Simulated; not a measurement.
# Band structure of Li₃Au

```
Li Au
1.0
     0.00000    3.15100    3.15100
     3.15100    0.00000    3.15100
     3.15100    3.15100    0.00000
Li Au
3 1
Direct
  0.25000 0.25000 0.25000
  0.75000 0.75000 0.75000
  0.50000 0.50000 0.50000
  0.00000 0.00000 0.00000
```

Atom numbers follow the list: Li1, Li2, Li3, Au4.

The conventional cell has a = 6.302 Å, b = 6.302 Å, c = 6.302 Å, α = 90.00°, β = 90.00°, γ = 90.00°. Li (atom 1) is surrounded by 4 Li at 2.73 Å and 4 Au at 2.73 Å. Around Li (atom 3) lie 8 Li at 2.73 Å. Au (atom 4) is surrounded by 8 Li at 2.73 Å.

The cell is COD entry 1510223, as deposited and not checked against the literature; nothing was relaxed.

No spin–orbit coupling, which matters for the heavy atoms here.

These are results of DFT, PBE, all-electron LAPW, scalar-relativistic, not measurements.

Sampling and basis: a Γ-centred 10×10×10 k mesh, Fermi–Dirac smearing of 0.05 eV, basis error target 0.5 meV/atom, no spin polarisation.

Points in fractions of the reciprocal vectors of this cell: Γ (0, 0, 0), X (0.5, 0, 0.5), U (0.625, 0.25, 0.625), K (0.375, 0.375, 0.75), L (0.5, 0.5, 0.5), W (0.5, 0.25, 0.75). The path joins them by straight lines in the order Γ–X–U–K–Γ–L–W–X; legs that retrace an earlier one aren't tabulated. Energies are in eV from the Fermi level.

Metal or insulator at this level of theory?

No gap opens: metallic or semimetallic.

Tabulate bands 17 to 24, counted from the lowest band of the run, along the path.


```tsv
k (1/Å)	point	band 17	band 18	band 19	band 20	band 21	band 22	band 23	band 24
0.00	Γ	-4.45	-4.45	-4.08	-4.08	3.99	3.99	3.99	5.82
0.25		-4.40	-4.40	-4.15	-4.06	2.88	2.88	3.65	5.19
0.50		-4.26	-4.26	-4.23	-4.01	1.46	1.46	1.98	4.14
0.75		-4.08	-4.08	-3.96	-3.82	-0.12	0.45	0.45	3.88
1.00	X	-3.98	-3.98	-3.94	-3.10	-1.36	0.07	0.07	3.81
1.09		-3.99	-3.99	-3.95	-3.12	-1.32	0.00	0.12	3.90
1.17		-4.02	-4.00	-3.98	-3.18	-1.23	-0.19	0.26	4.12
1.26		-4.06	-4.02	-4.02	-3.28	-1.09	-0.43	0.48	4.39
1.35	U	-4.11	-4.07	-4.04	-3.41	-0.89	-0.65	0.78	4.64
1.50		-4.20	-4.12	-4.03	-3.46	-0.98	-0.42	0.75	5.05
1.65		-4.23	-4.15	-4.03	-3.46	-1.05	-0.17	0.59	5.59
1.81		-4.20	-4.12	-4.03	-3.46	-0.98	-0.42	0.75	5.05
1.96	K	-4.11	-4.07	-4.04	-3.41	-0.89	-0.65	0.78	4.64
2.22		-4.27	-4.19	-4.15	-3.79	-0.72	-0.01	2.04	5.14
2.49		-4.36	-4.29	-4.20	-3.97	0.43	1.23	3.71	5.56
2.75		-4.41	-4.40	-4.13	-4.08	2.39	2.78	4.39	5.60
3.02	Γ	-4.45	-4.45	-4.08	-4.08	3.99	3.99	3.99	5.82
3.23		-4.42	-4.42	-4.10	-4.10	2.53	3.77	3.77	5.99
3.45		-4.38	-4.36	-4.09	-4.09	0.53	3.40	3.40	5.29
3.67		-4.40	-4.03	-4.02	-4.02	-1.17	3.13	3.13	4.69
3.88	L	-4.42	-3.98	-3.98	-3.57	-2.09	3.02	3.02	4.47
4.06		-4.37	-4.03	-3.99	-3.58	-1.95	2.15	2.41	5.03
4.23		-4.25	-4.14	-4.02	-3.57	-1.57	0.88	1.47	5.44
4.41		-4.23	-4.15	-4.03	-3.46	-1.05	-0.17	0.59	5.59
4.59	W	-4.26	-4.26	-3.98	-3.33	-0.62	-0.62	0.04	5.64
4.71		-4.17	-4.16	-3.98	-3.30	-0.89	-0.35	0.04	5.18
4.84		-4.08	-4.03	-3.98	-3.23	-1.13	-0.13	0.05	4.49
4.96		-4.01	-3.98	-3.96	-3.14	-1.30	0.02	0.07	3.99
5.08	X	-3.98	-3.98	-3.94	-3.10	-1.36	0.07	0.07	3.81
```

The run behind this (4 atoms in its input) took 23 s of wall time on one thread (processor not recorded). The program was a development build.
